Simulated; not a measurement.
A plane-wave DFT run (scalar-relativistic PAW potentials unless the input names others): input and command.

```yaml
crystal:
  lattice:
    - [-2.1785474954, 2.1785474954, 3.4557768893]
    - [2.1785474954, -2.1785474954, 3.4557768893]
    - [2.1785474954, 2.1785474954, -3.4557768893]
  atoms:
    - { symbol: Be, position: [0.75, 0.25, 0.5] }
    - { symbol: S, position: [0.0, 0.0, 0.0] }
    - { symbol: O, position: [0.3536542536, -0.0324082605, 0.0811381206] }
    - { symbol: O, position: [1.0324082605, 0.1135463811, 0.3860625142] }
    - { symbol: O, position: [0.8864536189, 0.2725161331, 0.9188618794] }
    - { symbol: O, position: [0.7274838669, 0.6463457464, 0.6139374858] }
basis:
  ecutwfc: 500
kpoints:
  mp_grid: { grid: [8, 8, 8] }
hamiltonian:
  xc: r2scan
scf:
  occupations: { method: gaussian, width: 0.02 }
  mixing: { algorithm: broyden, beta: 1.0, ndim: 1, preconditioner: none }
  max_iter: 80
output:
  forces: true
  eigenvalues: true
  stress: true
```

```bash
dft run input.yaml --threads 1 --pin off --max-ram 2560MiB --backend cpu --events-out ev --progress --plain --runs-dir out
```

Abridged log:
```
Basis set: ecut = 500 eV, 1653 PW (Γ), exchange–correlation on 144×144×144 points (64 copies of the dense FFT grid, shifted against one another)
Bands: 22, of which v1, the nominal top of the filled ones, is band 16 counted from 1 (15 counted from 0)
Symmetry: 4 space group operations
k-points: 78 of 512 (time reversal used)
SCF iter   1: F=—  HF=-3274.753139 eV  |F-HF|=—  |Δ(HF+E_count)|=         —  Δρ=9.47e-3  dr2=5.93e-2  dr2_τ=6.63e-1  ethr=1.77e-3  ⟨swp⟩=7.1  Hψ=10619  notcnv=0
SCF iter   2: F=—  HF=-3274.969465 eV  |F-HF|=—  |Δ(HF+E_count)|=   2.16e-1  Δρ=1.33e-2  dr2=1.15e-1  dr2_τ=1.02e-2  ethr=1.85e-4  ⟨swp⟩=3.0  Hψ=4286  notcnv=0  defer=119  κ⁻¹=1.0e0(r=1)
SCF iter   3: F=—  HF=-3274.959227 eV  |F-HF|=—  |Δ(HF+E_count)|=   1.02e-2  Δρ=1.11e-2  dr2=8.12e-2  dr2_τ=6.50e-3  ethr=1.85e-4  ⟨swp⟩=3.0  Hψ=3528  notcnv=0  defer=119  κ⁻¹=1.0e0(r=1)
SCF iter   4: F=—  HF=-3274.933516 eV  |F-HF|=—  |Δ(HF+E_count)|=   2.57e-2  Δρ=3.11e-4  dr2=6.10e-5  dr2_τ=5.93e-6  ethr=1.85e-4  ⟨swp⟩=2.8  Hψ=3012  notcnv=0  defer=41  κ⁻¹=1.0e0(r=1)
automatic band count: iteration 4 solves 21 bands in place of 22: the levels show a gap, and the empty bands left out lie too high to hold charge; the band table lists the bands solved (type scf.n_extra_bands for more)
SCF iter   5: F=—  HF=-3274.933622 eV  |F-HF|=—  |Δ(HF+E_count)|=   1.06e-4  Δρ=2.39e-4  dr2=4.59e-5  dr2_τ=3.14e-6  ethr=1.91e-7  ⟨swp⟩=2.4  Hψ=3132  notcnv=0  defer=41  κ⁻¹=1.0e0(r=1)
SCF iter   6: F=—  HF=-3274.933604 eV  |F-HF|=—  |Δ(HF+E_count)|=   1.80e-5  Δρ=5.26e-5  dr2=1.06e-6  dr2_τ=1.38e-7  ethr=1.43e-7  ⟨swp⟩=2.0  Hψ=2479  notcnv=0  defer=41  κ⁻¹=1.0e0(r=1)
SCF iter   7: F=—  HF=-3274.933604 eV  |F-HF|=—  |Δ(HF+E_count)|=   1.19e-7  Δρ=1.62e-5  dr2=2.01e-7  dr2_τ=1.43e-8  ethr=3.30e-9  ⟨swp⟩=2.0  Hψ=2533  notcnv=0  defer=41  κ⁻¹=1.0e0(r=1)
SCF iter   8: F=-3274.933604 eV  HF=-3274.933604 eV  |F-HF|=1.97e-9  |Δ(HF+E_count)|=   8.86e-8  Δρ=2.26e-6  dr2=2.78e-9  dr2_τ=2.92e-10  ethr=3.13e-10  ⟨swp⟩=8.3  Hψ=7636  notcnv=0
SCF 1 converged in 8 iterations: F = -3274.933604 eV  dr2 = 2.78e-9
SCF converged after 8 iterations
Stability not checked: this state was not tested for a lower state beside it, because the mixer in use, unlike msr1, does not test its closes by its own steps (another_mixer; see scf.mixing.algorithm and scf.lower_state_search)
Free energy (F): -3274.933604 eV
Harris-Foulkes:  -3274.933604 eV  (|F-HF|=1.97e-9)
Internal energy: -3274.933604 eV  (E = F + TS)
E sigma→0 (E₀):  -3274.933604 eV
Fermi energy:    5.954092 eV
--- Forces (eV/Å), atoms counted from 1 ---
  atom   1  Be     0.00000000     0.00000000     0.00000000
  atom   2  S      0.00000000     0.00000000     0.00000000
  atom   3  O     -0.00434603     0.00644436    -0.00618372
  atom   4  O      0.00644436     0.00434603     0.00618372
  atom   5  O      0.00434603    -0.00644436    -0.00618372
  atom   6  O     -0.00644436    -0.00434603     0.00618372
--- Stress (GPa, compression-positive) ---
        2.343994       0.000008       0.000000
       -0.000008       2.343994       0.000000
        0.000000       0.000000       2.203864
  P = ⅓ Tr σ = 2.2973 GPa (22.973 kbar)
```

One setting here is unusual or wrong in general: mixing far too strong (scf.mixing: not typed → {"algorithm": "broyden", "beta": 1.0, "ndim": 1, "preconditioner": "none"}). For this cell it did little harm to the result: the run converged in 8 SCF iterations with an energy at zero smearing within 0.01 meV/atom of the reference's, pressure 2.30 GPa, largest force 0.010 eV/Å, gap on the mesh 8.06 eV. A reference run on usual settings, whose relaxation ended at this geometry, converged, and the end of its own relaxation has pressure 2.30 GPa, largest force 0.010 eV/Å, gap on the mesh 8.06 eV (its cell was held, or driven to that pressure on purpose).

The run took 31 s on 1 thread of Arm Neoverse V2 (shared host), peak memory 0.53 GiB.